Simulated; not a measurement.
TiAl₂: energy along a strain

TiAl₂, Cmmm, a = 3.933 Å, b = 12.149 Å, c = 4.008 Å. The structure is a COD entry; whether it is the stable form wasn't checked. The program: PBE, PAW, 420 eV, Γ-centred 12×12×12 mesh on 6 atoms, Gaussian smearing 0.15 eV; no spin polarisation. Cell vectors (Å): 1.967 -6.075 0.000; 1.967 6.075 0.000; 0.000 0.000 4.008. The cell is strained by x per cent times the pattern (0 0 1 0 0 0) in the order xx yy zz yz xz xy (engineering shears), with fractional coordinates held. y is the free energy over the start, V0 = 15.960 Å³/atom.

```
x (%) y (meV/atom)
-6.00         37.04
-4.50         20.39
-3.00          8.85
-1.50             ?
 0.00          0.00
 1.50          2.12
 3.00          8.20
 4.50         17.93
 5.25         24.08
 6.00         31.03
```

Question: Fit y = c2 x² + c3 x³ to the other rows, get the stiffness along the pattern, and predict the missing energy.

Answer: Least squares on the rows shown. y = 0.94578 x² − 0.013811 x³. The clamped-ion stiffness p·C·p = 2 × 9.458 eV × 160.2 / 15.960 Å³ = 190 GPa, which is C33 in these axes. At x = -1.50 the fit asked for gives 2.17 meV/atom. The run gave 2.14 meV/atom, so the fit is 0.03 meV/atom too high, within the rms miss on the fitted rows (0.03 meV/atom).

Cost: 10 runs of about 4.6 core-minutes in all, on AMD EPYC 7R43 (Zen 3) (shared hosts).

Compression along c costs more energy than equal extension, and the gap widens with strain, from 8.85 against 8.20 meV/atom at 3.00 % to 37.04 against 31.03 at 6.00 %. At 1.50 % the difference is smaller than the fit error. This is the usual anharmonicity of a metallic bond: shortening contacts sharply raises the Pauli repulsion and the electrons' kinetic energy, while stretching weakens the restoring force. The negative cubic term therefore means that the lattice softens under tension and stiffens under compression.

The curvature of 190 GPa is well above what is known for elemental aluminium, probably because Ti 3d–Al 3p hybridisation adds directional bonding to the nearly free-electron background. Since the lateral cell lengths stay fixed, it includes resistance to volume change and isn't a Young's modulus. Symmetry leaves the atoms free to shift along b under this strain, and such relaxation could only lower the stiffness. A single strain pattern establishes neither the elastic anisotropy nor mechanical stability against shear.
